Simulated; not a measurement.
Below is the output of a Python script on the program's Python interface that makes a convergence test of the plane-wave cutoff of RaF₂, space group Fm-3m. Write a script that gives it. Settings (first run): PBE, PAW, cutoff 400 eV, 6×6×6 k-points, fixed occupations. The script varies cutoff (eV): 400, 500, 600, 700.

```
Ra F
1.0
     0.00000    3.18400    3.18400
     3.18400    0.00000    3.18400
     3.18400    3.18400    0.00000
Ra F
1 2
Cartesian
  0.0000 0.0000 0.0000
  1.5920 1.5920 1.5920
  4.7760 4.7760 4.7760
```

```console
$ python ecut.py
DeckWarning: basis.ecutwfc = 400 eV is below the records' recommended 540 eV, and the density's cutoff is lower with it unless basis.ecutrho_ratio is high enough to keep the records' density cutoff: compare with a run at a higher cutoff
DeckWarning: basis.ecutwfc = 500 eV is below the records' recommended 540 eV, and the density's cutoff is lower with it unless basis.ecutrho_ratio is high enough to keep the records' density cutoff: compare with a run at a higher cutoff
400: +11.20 meV/atom
500: +0.81 meV/atom  (within 5 meV)
600: +0.19 meV/atom  (within 5 meV)
```
(Warnings from the package without file and line.)

The script that was run (others could print the same):

The script, `ecut.py`:
```python
import csv

import dft as az
import numpy as np

vectors = np.array([
    [0.0, 3.184, 3.184],
    [3.184, 0.0, 3.184],
    [3.184, 3.184, 0.0],
])
cell = (
    az.Lattice.of(vectors)
    .atom("Ra", [0.0, 0.0, 0.0])
    .atom("F", [0.25, 0.25, 0.25])
    .atom("F", [0.75, 0.75, 0.75])
)

calculation = cell.calculation()
calculation = calculation.functional("pbe")
calculation = calculation.kpoints(6, 6, 6, center="gamma")
calculation = calculation.occupations("fixed")

rows = []
for value in [400, 500, 600, 700]:
    data = calculation.basis(value).run(threads=1, pin="off").report
    rows.append((value, data["free_energy_ev"] / len(data["lattice"]["sites"]), data["n_iterations"], data["n_pw"]))

with open("ecut.csv", "w", newline="") as handle:
    writer = csv.writer(handle)
    writer.writerow(["cutoff (eV)", "F/atom (eV)", "iterations", "plane waves"])
    writer.writerows([round(v, 5) if isinstance(v, float) else v for v in row] for row in rows)

for row in rows[:-1]:
    shift = 1000 * (row[1] - rows[-1][1])
    print(f"{row[0]}: {shift:+.2f} meV/atom" + ("  (within 5 meV)" if abs(shift) < 5 else ""))
```

From 500 eV on it stays within 5 meV an atom of the value at 700 eV; the first row (400 eV) is off by 11.2 meV and the last but one by 0.19 meV. The energy falls steadily, as expected when plane waves are added.

Notes:
- Spin-orbit coupling, which matters for elements this heavy, is left out.
- The structure is a deposited one; some such entries were measured under pressure or heat, so a shift against it needn't be the functional's error alone.
- Shifts are counted from the last row, which is itself no proven limit.
- Hardware and time: 9.4 s on 1 thread of Arm Neoverse V1 (shared host), peak memory 0.53 GiB.
